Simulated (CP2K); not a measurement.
WC (Qusongite), 2 atoms in the cell. The structure is hexagonal, space group P-6m2 (No. 187). The conventional cell has a = 2.907 Å, b = 2.907 Å, c = 2.837 Å, α = 90.00°, β = 90.00°, γ = 120.00°. W (site symmetry -6m2) is surrounded by 6 C at 2.20 Å. C (site symmetry -6m2) is surrounded by 6 W at 2.20 Å. 

```yaml
Program: CP2K 2026.2
Task: band structure
Functional: BLYP
Potentials_or_basis: POTENTIAL_UZH W GTH-PBE-q14, C GTH-PBE-q4; TZVP-MOLOPT-PBE-GTH basis
Density_cutoff: 9184 eV
k_mesh: 10 × 10 × 9
Occupations: fermi-dirac, width 0.05 eV
Spin: no spin polarisation
SCF_solver: diagonalisation with k points
Quickstep_method: GPW
EPS_DEFAULT: 1.0E-10
EPS_SCF: 1.0E-6
MAX_SCF: 100
SCF_GUESS: ATOMIC
k_points_reduced_by_the_point_group: yes
Mesh_centred_on_Gamma: yes
CHOLESKY: OFF
EPS_EIGVAL: 1.0E-7
MIXING_METHOD: BROYDEN_MIXING
MIXING_ALPHA: 0.4
NBUFFER: 8
NGRIDS: 5
Basis_sets: W TZVP-MOLOPT-PBE-GTH-q14, C TZVP-MOLOPT-PBE-GTH-q4
Potentials: W GTH-PBE-q14 of POTENTIAL_UZH, C GTH-PBE-q4 of POTENTIAL_UZH
ADDED_MOS: "[13]"
Points_a_segment_of_the_path_NPOINTS: 6
Bands_added_on_the_path: 6
REL_CUTOFF_Ry: 60 Ry
MIXING_BETA_1/bohr: 1.5 1/bohr
CUTOFF_of_the_grids: 675 Ry
```

Potentials or basis: POTENTIAL_UZH W GTH-PBE-q14, C GTH-PBE-q4; TZVP-MOLOPT-PBE-GTH basis.

Launch:

```sh
$ OMP_NUM_THREADS=1 cp2k.psmp -i wc_bands.inp -o wc_bands.out
```

Hardware: 1 thread of Arm Neoverse V1 (shared host).

Problem. How long does it take, and how much memory?

Solution. It took 2 min on 1 thread of Arm Neoverse V1, on a shared host, peak memory 0.35 GiB. Counts: scf iterations 15, k points 70, basis 52, bands 22, force evaluations 1.
